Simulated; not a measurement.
## Defect calculation, host LiF

Level of theory: DFT PBE, scalar-relativistic, plane waves, PAW. (420 eV cutoff, 2×2×2 k-mesh, shifted by half a step, Gaussian smearing of 0.01 eV, collinear spin in charge +1, -1 alone)

Host crystal, relaxed:

```
CELL_PARAMETERS angstrom
0.00000 2.03409 2.03409
2.03409 0.00000 2.03409
2.03409 2.03409 0.00000
ATOMIC_POSITIONS crystal
Li 0.00000 0.00000 0.00000
F 0.50000 0.50000 0.50000
```

Supercell of 40 atoms, rows in host cell vectors: 1 2 -3; -3 0 1; 0 1 2. Atoms relax at the host's cell, keeping the symmetry that the supercell leaves at the site. The cell is small, so energies carry finite-size errors of tenths of an eV. The host's Kohn–Sham gap is 8.83 eV. Atoms are taken from and returned to the elements' standard states. Charged cells are corrected for image charges with the computed static dielectric tensor (mean 11.1) and aligned with the host's potential at far atoms (alignment terms reach 0.42 eV; the program doubts the alignment in some charges, where it is up to 0.42 eV). No band-filling term is added, and the Fermi level counts from the host's valence band top.

Starting moments were lost in some runs.

The defect is a foreign atom on a F site at (0.500, 0.500, 0.500) of the host cell.

```tsv
charge	E_f at the valence band top (eV)	over the neutral state (eV)	moment (μB)	largest move (Å)	atoms near the site
+1	3.14	-0.43	1.00	0.28	2 Li at 2.26 Å, 4 Li at 2.31 Å
0	3.57	0.00	0.00	0.20	6 Li at 2.23 Å
-1	13.25	9.69	0.00	0.20	6 Li at 2.23 Å
```

Among the charges computed the stable one is +1 at the valence band top, changing to 0 at 0.43 eV. In charge -1 the extra carrier would gain by moving to a band edge of the host, so it isn't bound in the gap. In charge +1, -1 the cell has partly filled bands: a level of the defect may be part filled, the carrier may sit in the host's bands, or levels may cross between the k points, so transitions that involve it are doubtful.

**Question.** Which element is it? Judge by the nearest distance in charge 0 and covalent radii.
A. Sr
B. Cu
C. Br
D. Ba
E. Cl

**Answer.** E. The nearest neighbour is Li at 2.23 Å, and the summed covalent radii with Li are 3.43 Å for Ba, 2.48 Å for Br, 2.30 Å for Cl, 2.60 Å for Cu, 3.23 Å for Sr, so Cl fits best. Bonds can miss such sums by a tenth of an ångström or more.

Timing: 7 of the runs behind this needed 3.3 to 99 s of wall time each (median 6.2 s), on 1 to 4 threads of Arm Neoverse N1 (where recorded). For example: PBE single point, 6.2 s on 4 threads; PBE relaxation (3 runs), 37 to 99 s each on 4 threads. Launch command of the longest: `dft run input.yaml --threads 4 --pin off --max-ram 6144MiB --backend cpu --events-out ev --progress --plain --runs-dir out`. This isn't a like-for-like benchmark. Some machines were shared, so the times are rough. The program was a development build.
